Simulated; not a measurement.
## Fixed-spin-moment curve of GdTl$_{3}$

GdTl$_{3}$ is taken as an experimental structure (space group Pm-3m), 4 atoms in the cell. Source: COD entry 1523857; the sample's temperature and pressure aren't taken into account, and it need not be the stable phase.

```
CELL_PARAMETERS angstrom
4.69000 0.00000 0.00000
0.00000 4.69000 0.00000
0.00000 0.00000 4.69000
ATOMIC_POSITIONS crystal
Gd 0.00000 0.00000 0.00000
Tl 0.00000 0.50000 0.50000
Tl 0.50000 0.00000 0.50000
Tl 0.50000 0.50000 0.00000
```

Atoms are numbered from 1 in the order listed.

These are results of DFT, PBE, PAW, plane waves, scalar-relativistic, not measurements.

```json
{"Plane-wave cutoff": "420 eV", "k-point mesh": "5×5×5 (Γ-centred)", "Occupations": "Gaussian smearing, 0.1 eV", "Valence electrons": "57"}
```

The total moment includes the space between the atomic spheres.

For a metal this mesh leaves errors of several meV/atom.

Each run fixes N↑ − N↓ and starts with that moment spread in parallel over the Gd atoms; no search for lower states follows. F is the free energy per cell, and F(lowest) that of the lowest run, the runs with a free moment included. A row is the solution that its start led to, not a proven minimum at that M. The run at M = 0 starts without moments and gives the spin-unpolarised solution. The cell holds one magnetic atom, so only parallel order fits; orders in a larger cell may lie lower. The program warns that the SCF threshold is loose for stress, so pressures can be off by 0.1 GPa or more.

The run at M = 5.27 μB took 3.7 s on 2 threads of Arm Neoverse V2, with other jobs on the host, peak memory 0.44 GiB.

```csv
fixed M (μB/cell),F − F(lowest) (meV/cell),moments of Gd1 Tl2 Tl3 Tl4 (μB),absolute moment (μB),pressure (GPa)
0.00,7338,0.00 0.00 0.00 0.00,0.00,3.9
1.32,4868,1.52 -0.04 -0.04 -0.04,3.10,4.9
2.64,3237,5.85 -0.52 -0.52 -0.52,9.57,10.1
3.95,1735,6.15 -0.36 -0.36 -0.36,8.67,7.6
5.27,640,6.46 -0.20 -0.20 -0.20,7.76,5.1
6.59,34,6.87 -0.06 -0.06 -0.06,7.18,4.2
7.91,152,7.24 0.09 0.09 0.09,7.91,4.4
9.23,995,7.57 0.24 0.24 0.24,9.23,6.6
10.54,2247,7.86 0.41 0.41 0.41,10.54,9.5
```

The lowest fixed-moment run is the one at M = 6.59 μB (34 meV). With the constraint released: “usual moment, free total moment [Gd1 7.00 μB]” ends at 7.21 μB, 0 meV; “usual moment scaled by 0.1, free total moment [Gd1 0.70 μB]” ends at 7.21 μB, 0 meV. The rows don't fall on one smooth curve: runs end on different branches of solutions, so neighbouring rows can't be interpolated.
